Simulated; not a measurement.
# GaP (P6_3mc): notebook

One crystal, GaP, is run at these levels: HSEsol, HF, r2SCAN50; tasks: band structure.

Everything below comes from runs of the program. Logs are shortened: lines on timing, memory, paths and dates and some standing lists are left out, and cuts for length are marked.

### 1 Starting point

The structure is hexagonal, space group P6_3mc (No. 186). The conventional cell has a = 3.842 Å, b = 3.842 Å, c = 6.333 Å, α = 90.00°, β = 90.00°, γ = 120.00°. Ga (site symmetry 3m) has 4 P at 2.36 to 2.37 Å as nearest neighbours. P (site symmetry 3m) has 4 Ga at 2.36 to 2.37 Å as nearest neighbours.

Measurements of this composition are mostly on another form, of space group No. 216.

### 2 Band structure, HSEsol

Contents of input.yaml:

```yaml
crystal:
  lattice:
    - [3.8417188846, 0.0, 0.0]
    - [-1.9208594423, 3.3270261483, 0.0]
    - [0.0, 0.0, 6.33293273]
  atoms:
    - { symbol: Ga, position: [0.3333333333, 0.6666666667, 5.449e-05] }
    - { symbol: Ga, position: [0.6666666667, 0.3333333333, 0.50005449] }
    - { symbol: P, position: [0.3333333333, 0.6666666667, 0.37394551] }
    - { symbol: P, position: [0.6666666667, 0.3333333333, 0.87394551] }
hamiltonian:
  xc:
    exchange: hjs_pbesol
    correlation: pbesol
    exx: { coeff: 0.25, omega: 0.207 }
  pseudopotentials: { kind: paw }
kpoints:
  mp_grid: { grid: [4, 4, 2] }
  band_path:
    path:
      - [[0.0, 0.0, 0.0], [0.5, 0.0, 0.0], [0.3333333333, 0.3333333333, 0.0], [0.0, 0.0, 0.0], [0.0, 0.0, 0.5], [0.5, 0.0, 0.5], [0.3333333333, 0.3333333333, 0.5], [0.0, 0.0, 0.5]]
      - [[0.5, 0.0, 0.5], [0.5, 0.0, 0.0]]
      - [[0.3333333333, 0.3333333333, 0.0], [0.3333333333, 0.3333333333, 0.5]]
    npoints: 4
scf:
  occupations: { method: fermi_dirac, width: 0.05 }
  n_extra_bands: 10
output:
  forces: true
  stress: true
  eigenvalues: true
  fatbands: false
  write_density: true
  write_potential: true
  elf: true
  volumetric_format: npy
```

Potentials or basis: built-in PAW.

Launch:

```console
> dft run input.yaml --threads 2 --pin off --max-ram 5632MiB --backend cpu --events-out ev --progress --plain --runs-dir out
```

The program printed:

```text
Warning: output.stress: scf.convergence.dr2_threshold = 1e-7 eV (the SCF's general default) is looser than the 4e-10 eV advised for a printed stress (1e-10 eV for each atom of the cell: 4). What an SCF threshold leaves in a stress goes as its square root, and in the free energy as the threshold itself, and one threshold admits the most on a small cell: of the crystals measured, under no hybrid functional and no lock of the moments, on runs that ended without the residual-converged pass, on stresses that held no estimate of that error, the worst erred by over 100 MPa in a component at 1e-7 eV an atom and by under 5 at 1e-10. Set scf.convergence.dr2_threshold to 4e-10 eV or tighter. The threshold is an SCF's pass mark: one that does not reach it within its budget of iterations ends unconverged, or closes short of it on a stop that the run arms, and scf.convergence.dr2_threshold's page says what that costs each kind of run
Warning: output.stress: scf.exx.energy_threshold = 1e-6 eV is looser than the 4e-8 eV advised for a stress under a hybrid functional (1e-8 eV for each atom of the cell: 4). Every SCF of the exchange loop can meet its threshold on dr2 while the loop round them stops early: no threshold on dr2 bounds what that leaves in the stress. Set scf.exx.energy_threshold to 4e-8 eV or tighter. The threshold is the loop's pass mark: a loop that does not reach it within its budget of cycles ends unconverged, and scf.exx.energy_threshold's page has the law
Warning: RAYON_NUM_THREADS=2 ignored (pool sized by the plan → 2); use --threads N
scf.n_extra_bands = 10 over 18 filled bands (N_el = 36.0): the run solves 28 bands
Engine: dft, x86_64-unknown-linux-gnu
Pseudopotentials: kind: paw
Pseudopotential: Ga, paw, valence charge 13, recommended cutoff 420 eV (normal), Ga.paw
Pseudopotential: P, paw, valence charge 5, recommended cutoff 420 eV (normal), P.paw
Functional definition: unnamed
  parameter a_1 = 0.25
  parameter omega_1 = 0.207/angstrom
  exchange = pbe_x(mu = 0.12345679012345678) + (-a_1)*hjs_pbesol_x_sr(omega_1) + a_1*exact_x_sr(omega_1)
  correlation = pbe_c(beta = 0.046)
Crystal: 4 atoms, lattice volume = 80.944 Å³
Basis set: ecut = 420 eV, 1581 PW (Γ), exchange–correlation on 54×54×90 points (8 copies of the dense FFT grid, shifted against one another)
Bands: 28, of which v1, the nominal top of the filled ones, is band 18 counted from 1 (17 counted from 0)
Symmetry: 12 space group operations
Space group: P63mc (ITA 186), of the structure as read, at distance tolerance 4.3e-5 Å
k-points: 8 of 32
Non-local potential: Ga, projectors of the file, l = 0: 2, l = 1: 2, l = 2: 3, l = 3: 1
Non-local potential: P, projectors of the file, l = 0: 2, l = 1: 2, l = 2: 2
PAW form: soft (Blöchl's): semilocal exchange-correlation on the pseudo side does not see the compensation charge
PAW frozen core: Ga, regenerated for the run's functional, and the local potential with it (the file was generated under x = pbe(κ = 0.804, μ = 0.2195149727645171), c = pbe(β = 0.06672455060314922))
PAW frozen core: P, regenerated for the run's functional, and the local potential with it (the file was generated under x = pbe(κ = 0.804, μ = 0.2195149727645171), c = pbe(β = 0.06672455060314922))
PAW one-centre angular grid: Ga, 590 points (default); XC on 64 Gauss nodes
PAW one-centre angular grid: P, 110 points (default); XC on 64 Gauss nodes
Initial density: superposition of atomic densities (neutral atoms: chi_scale 0, normalization atom), corrected by the library's trained network
Initial wavefunctions: pseudopotential atomic-orbital guess
Functional: x = pbesol(κ = 0.804, μ = 0.12345679012345678), c = pbesol(β = 0.046), warm-up for x = hjs_pbesol + 0.25 (exact − hjs_pbesol) at short range (ω = 0.207 Å⁻¹), c = pbesol(β = 0.046)
SCF iter   1: F=—  HF=-8967.939163 eV  |F-HF|=—  |Δ(HF+E_count)|=         —  Δρ=4.32e-3  dr2=1.99e-2  ethr=1.77e-3  ⟨swp⟩=10.9  Hψ=1070  notcnv=0
preconditioner: auto → none  [insulator: Δε(μ)=1.222 eV  Ē_g=16.294 eV  σ=0.050 eV  W_gap=1.00  n_scr=22 (ndim 8)  ℏωp=24.8 eV  f_vac=0.022  D(μ)=0.00/eV (n_scr^D=0)]
iter 2 solved again at ethr=1.29e-6 eV; its pass at ethr=5.53e-5 eV (dr2=4.66e-4 eV) is discarded
[... 33 lines left out ...]
NSCF: frozen V_eff on 39 k-points
hybrid SCF converged: 2 outer / 13 inner (+3 warm-up), last move |dexx| = 9.28e-7 eV, tail = 2.18e-8 eV
Stability not checked: this state was not tested for a lower state beside it, because the functional holds exact exchange (a hybrid, or Hartree-Fock), whose exchange loop this test does not read (fock_operator; see scf.lower_state_search)
Free energy (F): -9002.120636 eV
Frozen-core exchange: fock
Harris-Foulkes:  -9002.120636 eV  (|F-HF|=9.09e-11)
Internal energy: -9002.120636 eV  (E = F + TS)
E sigma→0 (E₀):  -9002.120636 eV
Fermi energy:    7.750046 eV
--- Per-component energies (eV) ---
  E_band       = -194.313109
  E_kinetic    = 371.112948
  E_local      = -4418.020121  (includes V_loc(G=0)·N_el)
  E_nonlocal   = 924.644787
  E_hartree    = 2046.840706
  E_xc         = -210.156586
  E_vxc        = -191.838179  (∫ρ·V_xc dr)
  E_exx        = -112.538515  (= α·E_x^exact, valence–valence)
  E_paw        = -4982.393273  (= ΣΔE_a)
  E_vpaw       = -748.817382  (= ΣTr[D̂ρ^β])
  E_aug_tail   = -0.000215  (compensation charges beyond the density's cutoff)
  E_ewald      = -2622.936358
  E_core_change = 1.325989  (= ΣΔE_core)
  E_smearing   = -0.000000  (= −TS)
  E_closure    = 0.000001  (closes the sum)
  Σ components = -9002.120636   (vs F -9002.120636, Δ=0.00e0)
--- Forces (eV/Å), atoms counted from 1 ---
  atom   1  Ga     0.00000000    -0.00000000    -0.00677996
  atom   2  Ga     0.00000000     0.00000000    -0.00677996
  atom   3  P      0.00000000    -0.00000000     0.00677899
  atom   4  P      0.00000000     0.00000000     0.00677899
  max |Σ_I F_I| component: 1.94e-6 eV/Å
--- Stress (GPa, compression-positive) ---
       -0.886128      -0.000000      -0.000000
       -0.000000      -0.886128       0.000000
       -0.000000       0.000000      -1.947193
  P = ⅓ Tr σ = -1.2398 GPa (-12.398 kbar)
--- Band table (eV; the first three rows and the last of 8) ---
  k-point 0: bands = ["-10.6080", "-10.5521", "-10.5448", "-10.5448", "-10.5305", "-10.5305", "-10.4588", "-10.4588", "-10.4417", "-10.4417", "-7.2218", "-4.9939", "-0.7124", "5.3261", "5.3261", "6.5258", "6.7027", "6.7027", "8.8130", "9.4356", "11.1480", "11.1480", "11.5829", "13.1688", "13.1688", "15.5238", "15.5238", "15.9172"]
  k-point 1: bands = ["-10.5799", "-10.5799", "-10.5385", "-10.5385", "-10.5385", "-10.5385", "-10.4495", "-10.4495", "-10.4495", "-10.4495", "-6.3903", "-6.3903", "2.3524", "2.3524", "5.9263", "5.9263", "5.9263", "5.9263", "9.6502", "9.6502", "11.9668", "11.9668", "11.9668", "11.9668", "13.9184", "13.9184", "17.0638", "17.0638"]
  k-point 2: bands = ["-10.6224", "-10.5776", "-10.5383", "-10.5320", "-10.5135", "-10.5128", "-10.4659", "-10.4548", "-10.4515", "-10.4368", "-6.4674", "-4.4020", "-0.4066", "2.3744", "3.3340", "4.3525", "5.6011", "5.9667", "9.3948", "10.6501", "11.8208", "12.1687", "12.2738", "13.8018", "14.9664", "15.2635", "15.3926", "15.6279"]
  k-point 7: bands = ["-10.6154", "-10.6154", "-10.5174", "-10.5174", "-10.5112", "-10.5112", "-10.4586", "-10.4586", "-10.4455", "-10.4455", "-4.5951", "-4.5951", "-0.1696", "-0.1696", "2.9866", "2.9866", "4.5866", "4.5866", "10.0898", "10.0898", "12.4816", "12.4816", "13.3149", "13.3149", "14.1798", "14.1798", "18.4687", "18.4687"]
```

bands.tsv:

```text
# k_distance	band_0	band_1	band_2	band_3	band_4	band_5	band_6	band_7	band_8	band_9	band_10	band_11	band_12	band_13	band_14	band_15	band_16	band_17	band_18	band_19	band_20	band_21	band_22	band_23	band_24	band_25	band_26	band_27
[... 58 lines left out ...]
6.523756	-18.367547	-18.367547	-18.270059	-18.260658	-18.260658	-18.258322	-18.205552	-18.202814	-18.202814	-18.198947	-11.946902	-11.946902	-8.283624	-8.283624	-5.725899	-5.005689	-3.187799	-3.187799	2.537473	2.537473	3.435669	5.578972	6.372269	6.372269	7.714482	8.076287	8.418285	8.418285
6.647774	-18.367261	-18.367261	-18.263676	-18.263676	-18.261242	-18.261242	-18.202795	-18.202795	-18.202324	-18.202324	-11.932742	-11.932742	-8.364363	-8.364363	-5.390987	-5.390987	-2.941750	-2.941750	2.171281	2.171281	4.495204	4.495204	6.391228	6.391228	7.807667	7.807667	8.361592	8.361592
```

rho_z.tsv:

```text
# z_ang	rho[e/angstrom^3]
# format = dft-planar-average/11
# lattice	3.841718885	0.000000000	0.000000000
# lattice	-1.920859442	3.327026148	0.000000000
# lattice	0.000000000	0.000000000	6.332932730
# sites	4
# site	31	0.000000000	2.218017432	0.000345082
# site	31	1.920859442	1.109008716	3.166811447
# site	15	0.000000000	2.218017432	2.368171760
# site	15	1.920859442	1.109008716	5.534638125
0.000000	1.512295e0
0.140732	1.244623e0
0.281464	7.613011e-1
0.422196	4.032851e-1
0.562927	2.300397e-1
0.703659	1.569279e-1
[... 37 lines left out ...]
6.051469	9.016758e-1
6.192201	1.320506e0
```

Wall time 6.3 min (2 threads of Intel Xeon at 2.50GHz (Skylake/Cascade Lake), shared host); peak memory 0.83 GiB.

What came out:

| Quantity | Value |
| --- | --- |
| Free energy | -9002.1206 eV |
| Pressure | -1.2 GPa |
| Largest force | 0.007 eV/Å |
| Band gap on the k mesh | 2.11 eV, direct |
| Band gap along the path | 2.11 eV, direct |

Forces on the atoms (eV/Å):
```
Ga   0.000  0.000 -0.007
Ga   0.000  0.000 -0.007
P    0.000  0.000  0.007
P    0.000  0.000  0.007
```

Levels at the corners of the path, in eV from the valence-band top:
```tsv
point	band 14	band 15	band 16	band 17	band 18	band 19	band 20	band 21	band 22	band 23
Γ	-1.38	-1.38	-0.18	0.00	0.00	2.11	2.73	4.45	4.45	4.88
M	-6.19	-4.60	-3.03	-2.67	-1.33	2.14	3.70	4.48	5.46	6.80
K	-6.67	-5.15	-3.41	-3.41	-3.16	2.76	6.09	6.09	7.59	7.83
Γ	-1.38	-1.38	-0.18	0.00	0.00	2.11	2.73	4.45	4.45	4.88
A	-4.35	-0.78	-0.78	-0.78	-0.78	2.95	2.95	5.26	5.26	5.26
L	-7.36	-2.36	-2.36	-2.32	-2.32	2.35	2.35	3.73	3.73	7.96
H	-7.32	-4.34	-4.34	-1.89	-1.89	3.22	3.22	5.54	5.54	7.44
A	-4.35	-0.78	-0.78	-0.78	-0.78	2.95	2.95	5.26	5.26	5.26
L	-7.36	-2.36	-2.36	-2.32	-2.32	2.35	2.35	3.73	3.73	7.96
M	-6.19	-4.60	-3.03	-2.67	-1.33	2.14	3.70	4.48	5.46	6.80
K	-6.67	-5.15	-3.41	-3.41	-3.16	2.76	6.09	6.09	7.59	7.83
H	-7.32	-4.34	-4.34	-1.89	-1.89	3.22	3.22	5.54	5.54	7.44
```

Caveat: the k mesh is coarse (spacing up to 0.50 Å⁻¹), so the values aren't converged, least of all with exact exchange; the PAW data sets come from PBE, with cores solved anew for the run's functional, which leaves a small shift of forces and pressure; the thresholds are loose for stress.

### 3 Band structure, HF

input.yaml, as its differences from that of step 2:

```diff
@@ -11,6 +11,3 @@
 hamiltonian:
-  xc:
-    exchange: hjs_pbesol
-    correlation: pbesol
-    exx: { coeff: 0.25, omega: 0.207 }
+  xc: hf
   pseudopotentials: { kind: paw }
@@ -32,5 +29 @@
   fatbands: false
-  write_density: true
-  write_potential: true
-  elf: true
-  volumetric_format: npy
```

Potentials or basis: built-in PAW.

Launch:

```console
> dft run input.yaml --threads 2 --pin off --max-ram 5632MiB --backend cpu --events-out ev --progress --plain --runs-dir out
```

Wall time 6.3 min (2 threads of Intel Xeon at 2.50GHz (Skylake/Cascade Lake), shared host); peak memory 0.82 GiB.

The run converged, but a check on its numbers failed (symmetry, net force, bounds or a known fault of this set-up), so they aren't taken as properties of the crystal.

Caveat: the k mesh is coarse (spacing up to 0.50 Å⁻¹), so the values aren't converged, least of all with exact exchange; the PAW data sets come from PBE, with cores solved anew for the run's functional, which leaves a small shift of forces and pressure; the thresholds are loose for stress.

### 4 Band structure, r2SCAN50

input.yaml, as its differences from that of step 3:

```diff
@@ -11,3 +11,3 @@
 hamiltonian:
-  xc: hf
+  xc: r2scan50
   pseudopotentials: { kind: paw }
@@ -29 +29,5 @@
   fatbands: false
+  write_density: true
+  write_potential: true
+  elf: true
+  volumetric_format: npy
```

Potentials or basis: built-in PAW.

Launch:

```console
> dft run input.yaml --threads 2 --pin off --max-ram 5632MiB --backend cpu --events-out ev --progress --plain --runs-dir out
```

The program printed:

```text
Warning: output.stress: scf.convergence.dr2_threshold = 1e-7 eV (the SCF's general default) is looser than the 4e-10 eV advised for a printed stress (1e-10 eV for each atom of the cell: 4). What an SCF threshold leaves in a stress goes as its square root, and in the free energy as the threshold itself, and one threshold admits the most on a small cell: of the crystals measured, under no hybrid functional and no lock of the moments, on runs that ended without the residual-converged pass, on stresses that held no estimate of that error, the worst erred by over 100 MPa in a component at 1e-7 eV an atom and by under 5 at 1e-10. Set scf.convergence.dr2_threshold to 4e-10 eV or tighter. The threshold is an SCF's pass mark: one that does not reach it within its budget of iterations ends unconverged, or closes short of it on a stop that the run arms, and scf.convergence.dr2_threshold's page says what that costs each kind of run
Warning: output.stress: scf.exx.energy_threshold = 1e-6 eV is looser than the 4e-8 eV advised for a stress under a hybrid functional (1e-8 eV for each atom of the cell: 4). Every SCF of the exchange loop can meet its threshold on dr2 while the loop round them stops early: no threshold on dr2 bounds what that leaves in the stress. Set scf.exx.energy_threshold to 4e-8 eV or tighter. The threshold is the loop's pass mark: a loop that does not reach it within its budget of cycles ends unconverged, and scf.exx.energy_threshold's page has the law
Warning: RAYON_NUM_THREADS=2 ignored (pool sized by the plan → 2); use --threads N
scf.n_extra_bands = 10 over 18 filled bands (N_el = 36.0): the run solves 28 bands
[... 2 set-up lines as earlier in the session ...]
Pseudopotential: Ga, paw, valence charge 13, recommended cutoff 500 eV (meta_gga), Ga.paw
Pseudopotential: P, paw, valence charge 5, recommended cutoff 500 eV (meta_gga), P.paw
Functional definition: r2SCAN50
[... 94 lines left out ...]
--- Forces (eV/Å), atoms counted from 1 ---
  atom   1  Ga     0.00000000    -0.00000000    -0.01255124
  atom   2  Ga    -0.00000000     0.00000000    -0.01255124
  atom   3  P      0.00000000    -0.00000000     0.01255077
  atom   4  P      0.00000000     0.00000000     0.01255077
  max |Σ_I F_I| component: 9.28e-7 eV/Å
--- Stress (GPa, compression-positive) ---
       -1.106152       0.000000       0.000000
        0.000000      -1.106152      -0.000000
        0.000000       0.000000      -2.036965
  P = ⅓ Tr σ = -1.4164 GPa (-14.164 kbar)
--- Band table (eV; the first three rows and the last of 8) ---
  k-point 0: bands = ["-14.6958", "-14.6564", "-14.6507", "-14.6507", "-14.6369", "-14.6369", "-14.5563", "-14.5563", "-14.5419", "-14.5419", "-9.8630", "-7.4481", "-2.6003", "4.0530", "4.0530", "5.4204", "5.5826", "5.5826", "10.0991", "10.8737", "12.4355", "12.4355", "12.9444", "14.6258", "14.6258", "16.9836", "16.9836", "17.5255"]
  k-point 1: bands = ["-14.6758", "-14.6758", "-14.6445", "-14.6445", "-14.6445", "-14.6445", "-14.5485", "-14.5485", "-14.5485", "-14.5485", "-8.9560", "-8.9560", "0.8513", "0.8513", "4.7233", "4.7233", "4.7233", "4.7233", "10.9936", "10.9936", "13.3151", "13.3151", "13.3151", "13.3151", "15.5023", "15.5023", "18.7314", "18.7314"]
  k-point 2: bands = ["-14.7096", "-14.6743", "-14.6439", "-14.6385", "-14.6212", "-14.6209", "-14.5627", "-14.5532", "-14.5500", "-14.5373", "-9.0449", "-6.8033", "-2.2265", "0.8401", "1.9660", "2.9894", "4.4357", "4.7779", "10.5865", "12.0613", "13.1594", "13.5416", "13.6820", "15.2153", "16.6124", "16.8312", "16.9881", "17.1948"]
  k-point 7: bands = ["-14.7040", "-14.7040", "-14.6249", "-14.6249", "-14.6184", "-14.6184", "-14.5567", "-14.5567", "-14.5454", "-14.5454", "-7.0077", "-7.0077", "-1.9641", "-1.9641", "1.5162", "1.5162", "3.2876", "3.2876", "11.3335", "11.3335", "13.8562", "13.8562", "14.8120", "14.8120", "15.6965", "15.6965", "20.3777", "20.3777"]
```

It took 7.8 min on 2 threads of Intel Xeon at 2.50GHz (Skylake/Cascade Lake), shared host; peak memory 1.1 GiB.

What came out:

```yaml
Free_energy: -9095.7914 eV
Pressure: -1.4 GPa
Largest_force: 0.013 eV/Å
Band_gap_on_the_k_mesh: 4.39 eV, indirect (least direct gap 4.52 eV)
Band_gap_along_the_path: 4.37 eV, indirect (least direct gap 4.52 eV)
```

Forces in eV/Å, atoms in the order of the input:
```
Ga   0.000  0.000 -0.013
Ga   0.000  0.000 -0.013
P    0.000  0.000  0.013
P    0.000  0.000  0.013
```

Levels at the corners of the path, in eV from the valence-band top:
```csv
point,band 15,band 16,band 17,band 18,band 19,band 20,band 21,band 22
Γ,-1.53,-0.16,0.00,0.00,4.52,5.29,6.85,6.85
M,-5.07,-3.36,-2.86,-1.48,4.39,6.17,6.80,7.91
K,-5.70,-3.73,-3.73,-3.51,4.95,8.85,8.85,10.11
Γ,-1.53,-0.16,0.00,0.00,4.52,5.29,6.85,6.85
A,-0.86,-0.86,-0.86,-0.86,5.41,5.41,7.73,7.73
L,-2.57,-2.57,-2.56,-2.56,4.64,4.64,6.07,6.07
H,-4.81,-4.81,-2.06,-2.06,5.59,5.59,7.95,7.95
A,-0.86,-0.86,-0.86,-0.86,5.41,5.41,7.73,7.73
L,-2.57,-2.57,-2.56,-2.56,4.64,4.64,6.07,6.07
M,-5.07,-3.36,-2.86,-1.48,4.39,6.17,6.80,7.91
K,-5.70,-3.73,-3.73,-3.51,4.95,8.85,8.85,10.11
H,-4.81,-4.81,-2.06,-2.06,5.59,5.59,7.95,7.95
```

Caveat: the k mesh is coarse (spacing up to 0.50 Å⁻¹), so the values aren't converged, least of all with exact exchange; the PAW data sets come from PBE, with cores solved anew for the run's functional, which leaves a small shift of forces and pressure; the thresholds are loose for stress.
